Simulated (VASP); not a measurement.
Crystal: NiO2.

```
Ni O
1.0
     2.91215    0.00000    0.00000
    -1.45608    2.52200    0.00000
     0.00000    0.00000   10.55527
Ni O
2 4
Direct
  0.00000 0.00000 0.50000
  0.00000 0.00000 0.00000
  0.33333 0.66667 0.58908
  0.33333 0.66667 0.91092
  0.66667 0.33333 0.41092
  0.66667 0.33333 0.08908
```

The cell comes from a database or a generator and needn't be the stable form of this composition.

- Program: VASP 6.6.1
- Task: single point
- Functional: PBE
- Potentials or basis: VASP PAW PBE potentials, release 64 (Ni, O)
- Cutoff: 520 eV
- k mesh: 10 × 10 × 3
- Occupations: fermi-dirac, width 0.05 eV
- Spin: collinear spin, ferromagnetic start
- Starting moments: [1.0, 1.0, 0.0, 0.0, 0.0, 0.0] μB

On this cell: pressure -9.2 GPa; largest force 0.544 eV/Å; net moment 0.00 μB per cell; band gap on the k mesh 0.95 eV, indirect (least direct gap 1.24 eV).

The same run follows on a disturbed copy (atoms moved at random, drawn with an rms of 0.05 Å):

```
Ni O
1.0
     2.91215    0.00000    0.00000
    -1.45608    2.52200    0.00000
     0.00000    0.00000   10.55527
Ni O
2 4
Direct
  0.00373 0.00031 0.50384
  0.97408 0.99391 0.00474
  0.33176 0.65325 0.59020
  0.32784 0.67864 0.91586
  0.66656 0.32333 0.41113
  0.66367 0.33590 0.09284
```

**Question.** What changes?

**Answer.** The energy moves by +8.7 meV/atom; pressure -8.8 GPa; largest force 1.053 eV/Å; net moment 0.00 μB per cell; band gap on the k mesh 0.93 eV, indirect (least direct gap 1.22 eV).

Forces on the atoms (eV/Å):
```
Ni   0.072 -0.536 -0.875
Ni   0.780  0.565 -0.104
O   -0.041  0.346 -0.156
O   -0.292 -0.415  0.463
O   -0.031  0.189  1.036
O   -0.488 -0.150 -0.363
```

Stress tensor (GPa, compression positive):
```
-11.28  -0.04  -0.39
 -0.04 -11.27   0.79
 -0.39   0.79  -3.95
```

Caveats: an odd mesh through Γ misses points on the zone boundary, where band edges often lie.

Cost: of two timed runs behind this (PBE single point; inputs of 6 atoms), the shorter took 2.9 min of wall time and the longer 11 min, on one MPI rank of AMD EPYC 9R45 (Zen 5) or Intel Xeon Platinum 8375C (Ice Lake). Launch command: `mpirun -np 1 vasp_std > vasp.out`. The hosts were shared with other jobs.
